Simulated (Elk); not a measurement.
# Compton profiles of CdAu (Pm-3m)

```yaml
crystal:
  lattice:
    - [3.32000, 0.00000, 0.00000]
    - [0.00000, 3.32000, 0.00000]
    - [0.00000, 0.00000, 3.32000]
  atoms:
    - { symbol: Cd, position: [0.50000, 0.50000, 0.50000] }
    - { symbol: Au, position: [0.00000, 0.00000, 0.00000] }
```

Level of theory, where no other is named: LDA, all-electron APW+lo in Elk 11.2.3 with local patches, scalar-relativistic. k mesh 8×8×8, Fermi-Dirac smearing of 0.027 eV, RKmax 7.5. Cell and positions are as listed in the database, not relaxed. This phase needn't be the one found at ambient conditions.

The momentum density of the 49 electrons in bands (cores left out) is summed up to 8 bohr⁻¹ and integrated over planes: J(p) = ∬ ρ(p) d²p⊥, in electrons a cell per bohr⁻¹, impulse approximation, no correlation correction.

(1) What are the directional profiles (Cartesian directions)?

(2) How many electrons have |p| along the first direction under 4 bohr⁻¹?

Results:

(1) 

```csv
p (bohr⁻¹),J[100],J[110],J[111]
0.00,11.490,11.319,11.349
0.25,11.168,11.137,11.103
0.50,10.079,10.111,10.058
0.75,8.515,8.578,8.557
1.00,7.736,7.702,7.756
1.25,6.671,6.704,6.769
1.50,5.567,5.536,5.603
1.75,4.400,4.528,4.439
2.00,3.562,3.543,3.458
2.25,2.795,2.747,2.778
2.50,2.177,2.168,2.196
2.75,1.653,1.679,1.719
3.00,1.334,1.335,1.324
3.25,1.100,1.100,1.080
3.50,0.928,0.923,0.918
3.75,0.797,0.800,0.803
4.00,0.710,0.711,0.714
```

(2) Twice the area under J[100] is 37.29 (the cutoff trims the planes, and the coarse grid in p adds an error of a per cent or so) of 49; the rest lies at higher momentum, in the tails that orthogonality to the cores and any tightly bound shells give, or beyond the cutoff.

Limits of these numbers: no spin-orbit coupling on heavy atoms; this read-out of Elk was held against a second program or published values on a few crystals only; momentum cutoff trims the tails of tight shells; anisotropy of a metal carries mesh noise.

Run time: a run of the Elk calculation behind this (2 atoms in its input, one SCF iteration) needed 65 s on one thread of Arm Neoverse V2. Command: `OMP_NUM_THREADS=1 elk`. The host was shared, so the time is rough.
